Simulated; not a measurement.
## V₂Bi₄O₁₁: field gradients at two levels of theory

Cell: a Materials Project structure (computed, not necessarily an observed phase).

```yaml
crystal:
  lattice:
    - [5.96735, 0.00000, 0.00000]
    - [1.01163, 5.94808, 0.00000]
    - [0.49552, 2.97249, 7.55132]
  atoms:
    - { symbol: V, position: [0.42854, 0.51035, 0.00152] }
    - { symbol: V, position: [0.98842, 0.94687, 0.00212] }
    - { symbol: Bi, position: [0.45283, 0.11023, 0.66084] }
    - { symbol: Bi, position: [0.94708, 0.25718, 0.34735] }
    - { symbol: Bi, position: [0.94640, 0.60119, 0.65705] }
    - { symbol: Bi, position: [0.44909, 0.76952, 0.34388] }
    - { symbol: O, position: [0.73648, 0.99037, 0.49262] }
    - { symbol: O, position: [0.23812, 0.98581, 0.51474] }
    - { symbol: O, position: [0.40079, 0.24399, 0.00073] }
    - { symbol: O, position: [0.05421, 0.17573, 0.80562] }
    - { symbol: O, position: [0.56159, 0.47326, 0.19922] }
    - { symbol: O, position: [0.73422, 0.47953, 0.51265] }
    - { symbol: O, position: [0.23516, 0.49890, 0.48839] }
    - { symbol: O, position: [0.13515, 0.65672, 0.00323] }
    - { symbol: O, position: [0.55933, 0.67290, 0.80318] }
    - { symbol: O, position: [0.05302, 0.97872, 0.19961] }
    - { symbol: O, position: [0.71646, 0.92472, 0.00065] }
```

Atom numbers follow the list; atoms alike are taken as one site, whose name carries the number of the first.

First run. Computed with an electronic-structure code: DFT, PBE, plane waves and PAW, scalar-relativistic, 420 eV cutoff, Γ-centred 4×4×3 k-points, Fermi–Dirac smearing 0.02 eV.

| site | atom | V_zz (10²¹ V/m²) | η |
| --- | --- | --- | --- |
| V1 | 1 | 4.92 | 0.15 |
| V2 | 2 | 4.08 | 0.29 |
| Bi3 | 3 | -34.5 | 0.69 |
| Bi4 | 4 | -39.6 | 0.65 |
| Bi5 | 5 | -39.9 | 0.63 |
| Bi6 | 6 | -35.0 | 0.68 |
| O7 | 7 | -5.32 | 0.57 |
| O8 | 8 | -5.42 | 0.54 |
| O9 | 9 | 1.30 | 0.24 |
| O10 | 10 | -4.92 | 0.26 |
| O13 | 13 | -5.34 | 0.63 |
| O14 | 14 | 3.72 | 0.43 |
| O16 | 16 | -4.92 | 0.24 |
| O17 | 17 | 0.90 | 0.15 |

Second run. The same atoms and settings, except that the gradients are read without the response of the frozen cores to their surroundings (frozen_core: stored), which the first run includes.

(1) Given the first result, estimate the second.

Results:

(1) 

```
site  atom   V_zz     η  change of V_zz
  V1     1   4.98  0.12           +0.06
  V2     2   4.12  0.26           +0.04
 Bi3     3  -32.4  0.62           +2.05
 Bi4     4  -37.9  0.59           +1.67
 Bi5     5  -38.2  0.57           +1.67
 Bi6     6  -33.0  0.61           +2.02
  O7     7  -5.46  0.57           -0.14
  O8     8  -5.56  0.54           -0.14
  O9     9   1.31  0.31           +0.01
 O10    10  -5.06  0.25           -0.14
 O13    13  -5.47  0.63           -0.13
 O14    14   3.86  0.42           +0.14
 O16    16  -5.06  0.24           -0.14
 O17    17   0.92  0.07           +0.02
```

The largest change of V_zz is on Bi3, from -34.5 to -32.4. In per cent, |V_zz| changes by +1 on V, -6 to -4 on Bi, +1 to +4 on O (all sites that start above 0.5). The table leaves out 3 of the 17 sites, with |V_zz| up to 5.41; their tensors move by 0.14 at most along any direction. The statements above cover all sites.

The largest force is 1.1 eV/Å, so the atoms aren't at the calculated equilibrium and relaxing them would move these values. Spin–orbit coupling is left out, which by the program's warning shifts gradients at and beside heavy atoms such as Bi by some per cent, and by up to a factor of two.

Cost: two timed runs behind this (inputs of 17 atoms) needed 30 s of wall time each, on one thread of AMD EPYC 9R45 (Zen 5). Launch command: `dft run input.yaml --threads 1 --pin off --max-ram 2560MiB --backend cpu --events-out ev --progress --plain --runs-dir out`. The hosts were shared, so the times are rough. The program was a development build.
